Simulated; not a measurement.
# Sb under changes of volume

One of the cells (31.554 Å³/atom); the others are scaled copies at fixed shape and fractional positions:

```
Sb
1.0
     3.16000    0.00000    0.00000
     0.00000    3.16000    0.00000
     0.00000    0.00000    3.16000
Sb
1
Direct
  0.00000 0.00000 0.00000
```

This isn't the form of Sb at room conditions, which is rhombohedral.

| Quantity | Value |
| --- | --- |
| Program | unnamed code |
| Functional | r2SCAN |
| Potentials or basis | all-electron LAPW, scalar-relativistic |
| Cutoff | 184 eV (chosen from the basis error) |
| Basis error allowed | 0.001 eV/atom |
| k mesh | 8 × 8 × 8 |
| Occupations | fermi-dirac, width 0.05 eV |
| Spin | no spin polarisation |

```csv
volume (Å³/atom),energy over the lowest point (meV/atom),pressure (GPa)
29.661,0.00,0.1
30.292,2.23,-1.2
30.923,9.18,-2.3
31.554,20.28,-3.3
32.186,35.08,-4.2
32.817,?,?
33.448,74.01,-5.6
```

Q: What does the run at 32.817 Å³/atom give?

A: Energy over the lowest point 53.11 meV/atom; pressure -5.0 GPa.

Worked out: A Birch-Murnaghan fit of order 3 (a polynomial in V^(-2/3)) to the other rows has its minimum at 29.70 Å³/atom with B0 = V·E''(V) = 63 GPa and B' = 4.8. It gives 53.11 meV/atom at 32.817 Å³/atom, against the run's 53.11, and -dE/dV = -5.0 GPa, against -5.0.

Energies are extrapolated to zero smearing.

Run times: 7 timed runs behind this (r2SCAN single point) needed 3.5 to 3.9 s of wall time each (median 3.7 s), on one thread of Intel Xeon Platinum 8488C (Sapphire Rapids). Launch command: `dft run input.yaml --threads 1 --pin off --max-ram 3072MiB --backend cpu --events-out ev --progress --plain --runs-dir out`. The hosts were shared, and the program was a development build.
